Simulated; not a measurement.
# Cd2SeS (P3m1): notebook, part 2 of 2

Earlier steps stand in the parts before.

## Step 4: Relaxation of cell and atoms, r2SCAN+D3(BJ)-ATM

The input, input.yaml:

```yaml
crystal:
  lattice:
    - [4.2976524075, 0.0, 0.0]
    - [-2.1488262038, 3.7218761616, 0.0]
    - [0.0, 0.0, 7.0078730001]
  atoms:
    - { symbol: Cd, position: [0.3333333333, 0.6666666667, 0.009644] }
    - { symbol: Cd, position: [0.0, 0.0, 0.490227] }
    - { symbol: Se, position: [0.3333333333, 0.6666666667, 0.625746] }
    - { symbol: S, position: [0.0, 0.0, 0.122382] }
hamiltonian:
  xc: r2scan
  pseudopotentials: { kind: paw }
  dispersion: d3bjatm
kpoints:
  mp_grid: { grid: [7, 7, 4] }
scf:
  occupations: { method: fermi_dirac, width: 0.05 }
output:
  forces: true
  stress: true
  eigenvalues: true
relax:
  f_tol: 0.01
  max_steps: 40
  cell: { stress_tol: 0.05 }
```

Launch:

```bash
$ dft run input.yaml --threads 2 --pin off --max-ram 5632MiB --backend cpu --events-out ev --progress --plain --runs-dir out
```

Run time: 17 s. Hardware: 2 threads of AMD EPYC 9R45 (Zen 5), shared host; peak memory 0.71 GiB.

Results (log left out):

| Item | Value |
| --- | --- |
| Free energy | -22923.9470 eV |
| Relaxed volume | 26.76 Å³/atom |
| Relaxed cell | a = 4.232 Å, b = 4.232 Å, c = 6.903 Å, α = 90.00°, β = 90.00°, γ = 120.00° |
| Space group after relaxing (to 0.05 Å) | P3m1 (No. 156) |
| Energy gained by relaxing | 9.9 meV/atom |
| Ionic steps | 5 |
| Pressure after relaxing | 0.0 GPa |
| Band gap on the k mesh | 1.24 eV, direct |

The path:
```
step  energy change (eV)  largest force (eV/Å)  volume (Å³)
   1              0.0000                0.0254       112.09
   2             -0.0347                0.1010       105.29
   3             -0.0406                0.0071       107.19
   4             -0.0407                0.0005       107.05
   5             -0.0395                0.0005       107.05
```

Final structure:
```
Cd Se S
1.0
     4.23177    0.00000    0.00000
    -2.11588    3.66482    0.00000
     0.00000    0.00000    6.90271
Cd Se S
2 1 1
Direct
  0.33333 0.66667 0.01063
  0.00000 0.00000 0.48916
  0.33333 0.66667 0.62666
  0.00000 0.00000 0.12155
```

Levels at points of the mesh, in eV from the valence-band top:
```
            k point  band 28  band 29  band 30  band 31  band 32  band 33  band 34  band 35
 (0.00, 0.00, 0.00)    -0.97    -0.19     0.00     0.00     1.24     2.89     6.57     6.57
(0.00, 0.00, -0.50)    -0.81    -0.81    -0.19    -0.19     2.76     3.12     6.07     6.60
```

Caveat: odd divisions of the mesh miss points on the zone boundary, where band edges often lie, so the gap on the mesh can be too wide; the plane-wave basis is chosen anew once the cell has moved, so the energies of steps on either side of that aren't comparable; the PAW data sets come from PBE, with cores solved anew for the run's functional, which leaves a small shift of forces and pressure. r2SCAN opens gaps a little over a GGA but as a rule still falls short of measured ones.

## Step 5: Relaxation of cell and atoms, r2SCAN+D4

input.yaml, as its differences from that of step 4:

```diff
@@ -13,3 +13,3 @@
   pseudopotentials: { kind: paw }
-  dispersion: d3bjatm
+  dispersion: d4
 kpoints:
```

Launch:

```bash
$ dft run input.yaml --threads 2 --pin off --max-ram 5632MiB --backend cpu --events-out ev --progress --plain --runs-dir out
```

It took 17 s on 2 threads of AMD EPYC 9R45 (Zen 5), shared host; peak memory 0.71 GiB.

Results (log left out):

| Quantity | Value |
| --- | --- |
| Free energy | -22923.8863 eV |
| Relaxed volume | 26.78 Å³/atom |
| Relaxed cell | a = 4.233 Å, b = 4.233 Å, c = 6.904 Å, α = 90.00°, β = 90.00°, γ = 120.00° |
| Space group after relaxing (to 0.05 Å) | P3m1 (No. 156) |
| Energy gained by relaxing | 9.6 meV/atom |
| Ionic steps | 5 |
| Pressure after relaxing | 0.0 GPa |
| Band gap on the k mesh | 1.24 eV, direct |

Step by step:
| step | energy change (eV) | largest force (eV/Å) | volume (Å³) |
| --- | --- | --- | --- |
| 1 | 0.0000 | 0.0262 | 112.09 |
| 2 | -0.0337 | 0.0988 | 105.41 |
| 3 | -0.0394 | 0.0071 | 107.26 |
| 4 | -0.0394 | 0.0009 | 107.13 |
| 5 | -0.0383 | 0.0009 | 107.13 |

Final structure:
```cif
data_structure
_symmetry_space_group_name_H-M 'P 1'
_symmetry_Int_Tables_number 1
_cell_length_a 4.2329
_cell_length_b 4.2329
_cell_length_c 6.9039
_cell_angle_alpha 90.000
_cell_angle_beta 90.000
_cell_angle_gamma 120.000
_cell_volume 107.13
loop_
_atom_site_label
_atom_site_type_symbol
_atom_site_fract_x
_atom_site_fract_y
_atom_site_fract_z
_atom_site_occupancy
Cd1 Cd 0.33333 0.66667 0.01067 1
Cd2 Cd 0.00000 0.00000 0.48915 1
Se1 Se 0.33333 0.66667 0.62666 1
S1 S 0.00000 0.00000 0.12152 1
```

Levels at points of the mesh, in eV from the valence-band top:
```
            k point  band 27  band 28  band 29  band 30  band 31  band 32  band 33  band 34  band 35  band 36
 (0.00, 0.00, 0.00)    -0.97    -0.97    -0.19     0.00     0.00     1.24     2.89     6.57     6.57     6.90
(0.00, 0.00, -0.50)    -2.55    -0.81    -0.81    -0.19    -0.19     2.76     3.12     6.07     6.60     6.83
```

Caveat: odd divisions of the mesh miss points on the zone boundary, where band edges often lie, so the gap on the mesh can be too wide; the plane-wave basis is chosen anew once the cell has moved, so the energies of steps on either side of that aren't comparable; the PAW data sets come from PBE, with cores solved anew for the run's functional, which leaves a small shift of forces and pressure. r2SCAN opens gaps a little over a GGA but as a rule still falls short of measured ones.

## Step 6: Relaxation of cell and atoms, r2SCAN+rVV10

input.yaml, as its differences from that of step 5:

```diff
@@ -13,3 +13,3 @@
   pseudopotentials: { kind: paw }
-  dispersion: d4
+  dispersion: rvv10
 kpoints:
```

Potentials or basis: built-in PAW.

Launch:

```bash
$ dft run input.yaml --threads 2 --pin off --max-ram 5632MiB --backend cpu --events-out ev --progress --plain --runs-dir out
```

It took 27 s on 2 threads of AMD EPYC 9R45 (Zen 5), shared host; peak memory 0.83 GiB.

The run converged. Its results:

```yaml
Free_energy: -22917.7656 eV
Relaxed_volume: 26.69 Å³/atom
Relaxed_cell: a = 4.228 Å, b = 4.228 Å, c = 6.897 Å, α = 90.00°, β = 90.00°, γ = 120.00°
Space_group_after_relaxing_to_0.05_Å: P3m1 (No. 156)
Energy_gained_by_relaxing: 11.2 meV/atom
Ionic_steps: 5
Pressure_after_relaxing: 0.0 GPa
Band_gap_on_the_k_mesh: 1.19 eV, direct
```

Step by step:
```
step  energy change (eV)  largest force (eV/Å)  volume (Å³)
   1              0.0000                0.0256       112.09
   2             -0.0388                0.1096       104.86
   3             -0.0458                0.0082       106.91
   4             -0.0459                0.0015       106.75
   5             -0.0447                0.0015       106.75
```

Final structure:
```cif
data_structure
_symmetry_space_group_name_H-M 'P 1'
_symmetry_Int_Tables_number 1
_cell_length_a 4.2275
_cell_length_b 4.2275
_cell_length_c 6.8973
_cell_angle_alpha 90.000
_cell_angle_beta 90.000
_cell_angle_gamma 120.000
_cell_volume 106.75
loop_
_atom_site_label
_atom_site_type_symbol
_atom_site_fract_x
_atom_site_fract_y
_atom_site_fract_z
_atom_site_occupancy
Cd1 Cd 0.33333 0.66667 0.01063 1
Cd2 Cd 0.00000 0.00000 0.48907 1
Se1 Se 0.33333 0.66667 0.62679 1
S1 S 0.00000 0.00000 0.12151 1
```

Levels at points of the mesh, in eV from the valence-band top:
| k point | band 29 | band 30 | band 31 | band 32 | band 33 | band 34 |
| --- | --- | --- | --- | --- | --- | --- |
| (0.00, 0.00, 0.00) | -0.19 | 0.00 | 0.00 | 1.19 | 2.86 | 6.54 |
| (0.00, 0.00, -0.50) | -0.81 | -0.19 | -0.19 | 2.73 | 3.09 | 6.01 |

Caveat: odd divisions of the mesh miss points on the zone boundary, where band edges often lie, so the gap on the mesh can be too wide; the plane-wave basis is chosen anew once the cell has moved, so the energies of steps on either side of that aren't comparable; the PAW data sets come from PBE, with cores solved anew for the run's functional, which leaves a small shift of forces and pressure.

## Step 7: Summary

| level | gap on the mesh (eV) | pressure (GPa) | relaxed volume (Å³/atom) |
| --- | --- | --- | --- |
| r2SCAN | 1.21 | 0.0 | 27.11 |
| r2SCAN+D3(BJ) | 1.25 | 0.0 | 26.67 |
| r2SCAN+D3(BJ)-ATM | 1.24 | 0.0 | 26.76 |
| r2SCAN+D4 | 1.24 | 0.0 | 26.78 |
| r2SCAN+rVV10 | 1.19 | 0.0 | 26.69 |

Alike in all rows: task relaxation of cell and atoms; potentials or basis built-in PAW; no spin polarisation; cell relaxed; k mesh 7 × 7 × 4; cutoff (eV) 500; smearing fermi-dirac 0.05 eV.

Caveats: odd divisions of the mesh miss points on the zone boundary, where band edges often lie, so the gap on the mesh can be too wide; the plane-wave basis is chosen anew once the cell has moved, so the energies of steps on either side of that aren't comparable; the PAW data sets come from PBE, with cores solved anew for the run's functional, which leaves a small shift of forces and pressure; the dispersion damping was fitted for another functional or another form of the correction (some runs).

Total energies depend on the potentials used, so only differences within one code and one set of settings carry meaning.
